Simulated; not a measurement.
**One structure, 3 elements: TiP, TiAs, TiSb**

Plane-wave DFT with scalar-relativistic PAW potentials, cutoff 420 eV, Γ-centred meshes chosen by cell and gap, Gaussian smearing with energies taken to zero width. Every cell was relaxed (cell and atoms) in a run of its own, within the symmetry of its start. Functional: PBEsol.

All members share space group P6_3/mmc and the same sites; only the element on one set of sites changes (P, As, Sb). Members needn't be the stable form of their composition. Energies over the elements, where given, are against the elements' standard states in the same functional (H₂, N₂, O₂ and halogens uncorrected, Hg as a solid). The first member:

Space group P6_3/mmc (No. 194). a = 3.444 Å, b = 3.444 Å, c = 5.971 Å, α = 90.00°, β = 90.00°, γ = 120.00°
| atom | site | symmetry | x | y | z |
| --- | --- | --- | --- | --- | --- |
| Ti | 2a | -3m. | 0.0000 | 0.0000 | 0.0000 |
| P | 2c | -6m2 | 0.3333 | 0.6667 | 0.2500 |

Problem. How do size, gap and binding change down the group?

Solution.
| compound | V (Å³/atom) | a (Å) | c (Å) | energy over elements (eV/atom) |
| --- | --- | --- | --- | --- |
| TiP | 15.33 | 3.444 | 5.971 | -1.223 |
| TiAs | 17.09 | 3.604 | 6.078 | -0.969 |
| TiSb | 21.30 | 3.987 | 6.191 | -0.513 |

Over the series the volume grows at each step down the group; all are metallic on the mesh; binding against the elements weakens. Less electronegative, larger anions gain less from charge transfer and lattice energy, in line with the weaker binding.

Spin-orbit coupling is left out, which matters for the bands of heavy elements.

Timing: 7 timed runs behind this (inputs of 2 to 4 atoms) needed 4.8 to 86 s of wall time each (median 6.3 s), on 1 to 4 threads of various AMD EPYC and Arm Neoverse processors (where recorded). Launch command of the longest: `dft run input.yaml --threads 1 --pin off --max-ram 2560MiB --backend cpu --events-out ev --progress --plain --runs-dir out`. Some hosts were shared, so the times are rough. The program was a development build.
